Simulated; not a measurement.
How far is PAW off for K2HgO2?

```
K Hg O
1.0
    -1.96400    1.96400    6.94000
     1.96400   -1.96400    6.94000
     1.96400    1.96400   -6.94000
K Hg O
2 1 2
Cartesian
  0.0000 0.0000 4.5943
  0.0000 0.0000 9.2857
  0.0000 0.0000 0.0000
  0.0000 0.0000 1.9571
  0.0000 0.0000 11.9229
```

Atom numbers follow the list: K1, K2, Hg3, O4, O5.

The cell is COD entry 1537420, as deposited and not checked against the literature; nothing was relaxed.

No spin–orbit coupling, which matters for the heavy atoms here.

Methods: DFT, PBE, PAW with the program's default frozen-core files, scalar-relativistic; DFT, PBE, all-electron PAW with datasets made for the crystal, scalar-relativistic; DFT, PBE, all-electron LAPW, scalar-relativistic.

For PAW: a Γ-centred 5×5×7 k mesh, Fermi–Dirac smearing of 0.02 eV, cutoff 420 eV, no spin polarisation; this mesh doesn't keep the crystal's whole symmetry, which leaves small spurious terms. The crystal-made all-electron datasets (AE datasets) take a cutoff of 480 eV at this cell. LAPW targets a basis error of 1 meV/atom. The runs share mesh, smearing and spin set-up. Plane-wave (PAW) pressures include the program's estimate of the Pulay term.

Stress and pressure are positive in compression.

Levels count from the top of the valence band.

| quantity | PAW | AE datasets | LAPW |
| --- | --- | --- | --- |
| pressure (GPa) | 2.19 | 2.21 | 2.21 |
| stress xx (GPa) | 1.22 | 1.22 | 1.22 |
| stress zz (GPa) | 4.12 | 4.20 | 4.19 |
| force on O4, z (eV/Å) | 0.454 | 0.467 | 0.465 |
| band gap (eV) | 2.264 | 2.263 | 2.263 |
| highest filled level at Γ (eV) | 0.000 | 0.000 | 0.000 |
| lowest empty level at Γ (eV) | 2.368 | 2.370 | 2.370 |
| highest filled level at S0 (eV) | -0.262 | -0.262 | -0.262 |
| lowest empty level at S0 (eV) | 2.326 | 2.325 | 2.325 |

PAW's pressure differs from the LAPW value by -0.03 GPa.

Cost: 3 timed runs behind this (inputs of 5 atoms) needed 19 s to 2.9 min of wall time each, on 2 threads (processor not recorded). The program was a development build.
